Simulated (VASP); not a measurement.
## VASP 6.6.1, PBE single-point calculation, SrCd$_{2}$P$_{2}$ (strained database structure)

INCAR

```
NBANDS = 30
ENCUT = 520
IBRION = -1
LWAVE = .FALSE.
SIGMA = 0.02
EDIFF = 1E-7
NELM = 120
LCHARG = .FALSE.
NSW = 0
ISIF = 2
GGA = PE
LASPH = .TRUE.
PREC = Accurate
LREAL = .FALSE.
ISMEAR = -1
```

KPOINTS

```
KPOINTS created by Atomic Simulation Environment
0
Gamma
12 12 4
0 0 0
```

KPOINTS_OPT

```
special points
6
Reciprocal
0.0000000000 0.0000000000 0.0000000000 1
0.5000000000 0.0000000000 0.0000000000 1
0.3333333333 0.3333333333 0.0000000000 1
0.0000000000 0.0000000000 0.5000000000 1
0.5000000000 0.0000000000 0.5000000000 1
0.3333333333 0.3333333333 0.5000000000 1
```

POSCAR

```
Sr Cd P
 1.0000000000000000
     4.3562649173018952   -0.0000000000288675    0.0000000000000000
    -2.1781324586259476    3.7726360840127922    0.0000000000000000
     0.0000000000000000    0.0000000000000000    7.6971199137999999
 Sr  Cd  P
   1   2   2
Cartesian
  0.0000000000000000 -0.0000000000000000 -0.0000000000000000
  0.0000000000166667  2.5150907226655721  4.8774430543464593
  2.1781324586592814  1.2575453613183520  2.8196768594535411
  2.1781324586592814  1.2575453613183520  5.7081297678122755
  0.0000000000166667  2.5150907226655721  1.9889901459877253
```

VASP ran with the recommended PBE PAW datasets (44 valence electrons in the cell).

Command

```
mpirun -np 1 vasp_std
```

OSZICAR

```
N       E                     dE             d eps       ncg     rms          rms(c)
DAV:   1     0.276933020440E+03    0.27693E+03   -0.21220E+04  4140   0.136E+03
DAV:   2    -0.284233354302E+01   -0.27978E+03   -0.26950E+03  4562   0.323E+02
DAV:   3    -0.180415809379E+02   -0.15199E+02   -0.15083E+02  5834   0.714E+01
DAV:   4    -0.184160436659E+02   -0.37446E+00   -0.37374E+00  6078   0.805E+00
DAV:   5    -0.184215882658E+02   -0.55446E-02   -0.55441E-02  5460   0.933E-01    0.170E+01
DAV:   6    -0.168534067931E+02    0.15682E+01   -0.45037E+00  4804   0.153E+01    0.109E+01
DAV:   7    -0.168631726407E+02   -0.97658E-02   -0.12777E+00  4872   0.503E+00    0.389E+00
DAV:   8    -0.168538371941E+02    0.93354E-02   -0.12846E-01  4650   0.275E+00    0.790E-01
DAV:   9    -0.168540902351E+02   -0.25304E-03   -0.14782E-02  4908   0.103E+00    0.181E-01
DAV:  10    -0.168543838630E+02   -0.29363E-03   -0.10461E-03  5250   0.217E-01    0.888E-02
DAV:  11    -0.168545841405E+02   -0.20028E-03   -0.30926E-04  5394   0.917E-02    0.530E-02
DAV:  12    -0.168546032965E+02   -0.19156E-04   -0.23507E-05  5474   0.249E-02    0.302E-02
DAV:  13    -0.168546164411E+02   -0.13145E-04   -0.18663E-05  4716   0.209E-02    0.391E-03
DAV:  14    -0.168546162985E+02    0.14264E-06   -0.84818E-07  5624   0.817E-03    0.239E-03
DAV:  15    -0.168546164327E+02   -0.13419E-06   -0.31972E-07  4140   0.222E-03    0.131E-03
DAV:  16    -0.168546164130E+02    0.19703E-07   -0.66843E-08  3752   0.110E-03
   1 F= -.16854616E+02 E0= -.16854616E+02  d E =-.107786E-07
       N       E                     dE             ncg
DAV:   1     0.605610817542E+04   -0.56376E+04      360
DAV:   2     0.441866065295E+04   -0.16374E+04      396
DAV:   3     0.433638048349E+04   -0.82280E+02      502
DAV:   4     0.433421888493E+04   -0.21616E+01      524
DAV:   5     0.433418761745E+04   -0.31267E-01      448
DAV:   6     0.433418692239E+04   -0.69505E-03      486
DAV:   7     0.433418690949E+04   -0.12899E-04      476
DAV:   8     0.433418690908E+04   -0.41504E-06      422
DAV:   9     0.433418690907E+04   -0.60045E-08      292
```

From OUTCAR

```
k-points           NKPTS =     69   k-points in BZ     NKDIM =     69   number of bands    NBANDS=     30

   NELECT =      44.0000    total number of electrons

   dimension x,y,z NGX =    32 NGY =   32 NGZ =   60
   dimension x,y,z NGXF=    64 NGYF=   64 NGZF=  120

  energy-cutoff  :      520.00
  volume of cell :      126.50
      direct lattice vectors                 reciprocal lattice vectors
     4.356264917 -0.000000000  0.000000000     0.229554451  0.132533324  0.000000000
    -2.178132459  3.772636084  0.000000000     0.000000000  0.265066648  0.000000000
     0.000000000  0.000000000  7.697119914     0.000000000  0.000000000  0.129918724

 k-points in reciprocal lattice and weights: KPOINTS created by Atomic Simulation Env
   0.00000000  0.00000000  0.00000000       0.002
   0.08333333  0.00000000  0.00000000       0.010
   0.16666667  0.00000000  0.00000000       0.010
   0.25000000  0.00000000  0.00000000       0.010
   0.33333333  0.00000000  0.00000000       0.010
   0.41666667  0.00000000  0.00000000       0.010
   0.50000000  0.00000000  0.00000000       0.005
   0.08333333  0.08333333  0.00000000       0.010
   ...

 E-fermi :   3.2468

 k-point     1 :       0.0000    0.0000    0.0000
  band No.  band energies     occupation
      1     -32.4073      2.00000
      2     -14.4671      2.00000
      3     -14.3687      2.00000
      4     -14.3687      2.00000
      5      -7.6343      2.00000
      6      -7.1878      2.00000
      7      -5.6891      2.00000
      8      -5.6891      2.00000
      9      -5.6452      2.00000
     10      -5.6452      2.00000
     11      -5.3917      2.00000
     12      -5.3917      2.00000
     13      -5.2386      2.00000
     14      -5.0939      2.00000
     15      -5.0939      2.00000
     16      -5.0368      2.00000
     17      -1.5081      2.00000
     18       2.0678      2.00000
     19       2.0678      2.00000
     20       2.6969      2.00000
     21       2.9916      1.99999
     22       2.9916      1.99999
     23       3.4881      0.00001
     24       4.0744      0.00000
     25       5.2798      0.00000
     26       6.1206      0.00000
     27       6.1206      0.00000
     28       6.8270      0.00000
     29       6.8270      0.00000
     30       7.8530      0.00000

 k-point     2 :       0.0833    0.0000    0.0000
  band No.  band energies     occupation
      1     -32.4068      2.00000
      2     -14.4642      2.00000
      3     -14.3797      2.00000
      4     -14.3710      2.00000
      5      -7.5974      2.00000
      6      -7.1812      2.00000
      7      -5.6790      2.00000
      8      -5.6758      2.00000
      9      -5.6375      2.00000
     10      -5.6368      2.00000
     11      -5.4063      2.00000
     12      -5.3927      2.00000
     13      -5.2383      2.00000
     14      -5.1106      2.00000
     15      -5.0942      2.00000
     16      -4.9931      2.00000
     17      -1.4338      2.00000
     18       1.6154      2.00000
     19       2.0061      2.00000
     20       2.3237      2.00000
     21       2.6820      2.00000
     22       2.8675      2.00000
     23       3.9443      0.00000
     24       4.4034      0.00000
     25       5.4620      0.00000
     26       6.3056      0.00000
     27       6.3566      0.00000
     28       6.6188      0.00000
     29       6.7671      0.00000
     30       7.6879      0.00000

 k-point     3 :       0.1667    0.0000    0.0000
  band No.  band energies     occupation
      1     -32.4054      2.00000
      2     -14.4563      2.00000
      3     -14.4093      2.00000
      4     -14.3774      2.00000
      5      -7.4979      2.00000
      6      -7.1646      2.00000
      7      -5.6498      2.00000
      8      -5.6400      2.00000
      9      -5.6161      2.00000
     10      -5.6053      2.00000
     11      -5.4251      2.00000
     12      -5.3939      2.00000
     13      -5.2417      2.00000
     14      -5.1521      2.00000
     15      -5.0952      2.00000
     16      -4.8857      2.00000
     17      -1.2266      2.00000
     18       0.7989      2.00000
     19       1.4413      2.00000
     20       1.8395      2.00000
     21       2.4612      2.00000
     22       2.5793      2.00000
     23       4.3790      0.00000
     24       4.8897      0.00000
     25       5.8656      0.00000
     26       6.3642      0.00000
     27       6.6869      0.00000
     28       6.8055      0.00000
     29       6.8667      0.00000
     30       7.8030      0.00000

 k-point     4 :       0.2500    0.0000    0.0000
  band No.  band energies     occupation
      1     -32.4034      2.00000
      2     -14.4510      2.00000
      3     -14.4436      2.00000
      4     -14.3860      2.00000
      5      -7.3667      2.00000
      6      -7.1455      2.00000
      7      -5.6110      2.00000
      8      -5.6095      2.00000
      9      -5.5898      2.00000
     10      -5.5275      2.00000
     11      -5.3995      2.00000
     12      -5.3918      2.00000
     13      -5.2652      2.00000
     14      -5.1859      2.00000
     15      -5.0970      2.00000
     16      -4.7506      2.00000
     17      -0.9475      2.00000
     18      -0.0693      2.00000
     19       0.6925      2.00000
     20       1.6163      2.00000
     21       2.1216      2.00000
     22       2.2617      2.00000
     23       4.7698      0.00000
     24       4.8349      0.00000
     25       6.2259      0.00000
     26       6.5578      0.00000
     27       6.9362      0.00000
     28       7.1414      0.00000
     29       7.4071      0.00000
     30       7.9441      0.00000

 k-point     5 :       0.3333    0.0000    0.0000
  band No.  band energies     occupation
      1     -32.4014      2.00000
      2     -14.4888      2.00000
      3     -14.4340      2.00000
      4     -14.3946      2.00000
      5      -7.2464      2.00000
      6      -7.1289      2.00000
      7      -5.5902      2.00000
      8      -5.5885      2.00000
      9      -5.5427      2.00000
     10      -5.4668      2.00000
     11      -5.3897      2.00000
     12      -5.3306      2.00000
     13      -5.2884      2.00000
     14      -5.1362      2.00000
     15      -5.0984      2.00000
     16      -4.6258      2.00000
     17      -0.9557      2.00000
     18      -0.6705      2.00000
     19       0.2758      2.00000
     20       1.3978      2.00000
     21       1.7459      2.00000
     22       1.9987      2.00000
     23       4.5666      0.00000
     24       5.1622      0.00000
     25       6.0547      0.00000
     26       6.7661      0.00000
     27       7.3212      0.00000
     28       7.5433      0.00000
     29       7.9391      0.00000
     30       8.2240      0.00000

 k-point     6 :       0.4167    0.0000    0.0000
  band No.  band energies     occupation
      1     -32.4000      2.00000
      2     -14.5171      2.00000
      3     -14.4260      2.00000
      4     -14.4009      2.00000
      5      -7.1760      2.00000
      6      -7.1099      2.00000
      7      -5.5831      2.00000
      8      -5.5742      2.00000
      9      -5.4882      2.00000
     10      -5.4362      2.00000
     11      -5.3986      2.00000
     12      -5.3499      2.00000
     13      -5.2902      2.00000
     14      -5.0976      2.00000
     15      -4.9090      2.00000
     16      -4.5729      2.00000
     17      -1.5035      2.00000
     18      -0.8254      2.00000
     19       0.3851      2.00000
     20       1.2406      2.00000
     21       1.3804      2.00000
     22       1.8301      2.00000
     23       4.3918      0.00000
     24       5.4254      0.00000
     25       5.7060      0.00000
     26       6.9986      0.00000
     27       7.8232      0.00000
     28       7.8526      0.00000
     29       8.0607      0.00000
     30       8.2846      0.00000

 k-point     7 :       0.5000    0.0000    0.0000
  band No.  band energies     occupation
      1     -32.3995      2.00000
      2     -14.5274      2.00000
      3     -14.4231      2.00000
      4     -14.4032      2.00000
      5      -7.1595      2.00000
      6      -7.0962      2.00000
      7      -5.5822      2.00000
      8      -5.5665      2.00000
      9      -5.4546      2.00000
     10      -5.4360      2.00000
     11      -5.4148      2.00000
     12      -5.3314      2.00000
     13      -5.3164      2.00000
     14      -5.0967      2.00000
     15      -4.7080      2.00000
     16      -4.6370      2.00000
     17      -1.7249      2.00000
     18      -0.9284      2.00000
     19       0.5795      2.00000
     20       1.1613      2.00000
     21       1.1837      2.00000
     22       1.7725      2.00000
     23       4.3321      0.00000
     24       5.5325      0.00000
     25       5.5371      0.00000
     26       7.3373      0.00000
     27       7.4282      0.00000
     28       8.3278      0.00000
     29       8.3320      0.00000
     30       8.4952      0.00000

 ...

  Total       -0.1720607     -0.1720607     -2.7841777     -0.0000000      0.0000000      0.0000000
  in kB       -2.1792387     -2.1792387    -35.2630676     -0.0000000      0.0000000      0.0000000
  external PRESSURE =     -13.2071817 kB  Pullay stress =       0.0000000 kB

 POSITION                                       TOTAL-FORCE (eV/Angst)
 -----------------------------------------------------------------------------------
      0.00000      0.00000      0.00000         0.000000      0.000000      0.000000
      0.00000      2.51509      4.87744        -0.000000      0.000000      0.013023
      2.17813      1.25755      2.81968        -0.000000     -0.000000     -0.013023
      2.17813      1.25755      5.70813         0.000000     -0.000000      0.101642
      0.00000      2.51509      1.98899         0.000000      0.000000     -0.101642
 -----------------------------------------------------------------------------------
    total drift:                               -0.000000      0.000000     -0.000000

  FREE ENERGIE OF THE ION-ELECTRON SYSTEM (eV)
  ---------------------------------------------------
  free  energy   TOTEN  =       -16.8546164130 eV

  energy  without entropy=      -16.8546164022  energy(sigma->0) =      -16.85461641
```

- gap between bands v and c: 0.50 eV
- least direct gap: 0.50 eV
- pressure: -1.3 GPa
- largest force: 0.10 eV/Å

Band v is the last that the valence electrons fill when counted band by band, and c is the next.

The run took about 3.4 min on one core of a shared host (Intel Xeon Platinum 8488C) and held 0.5 GiB at most.
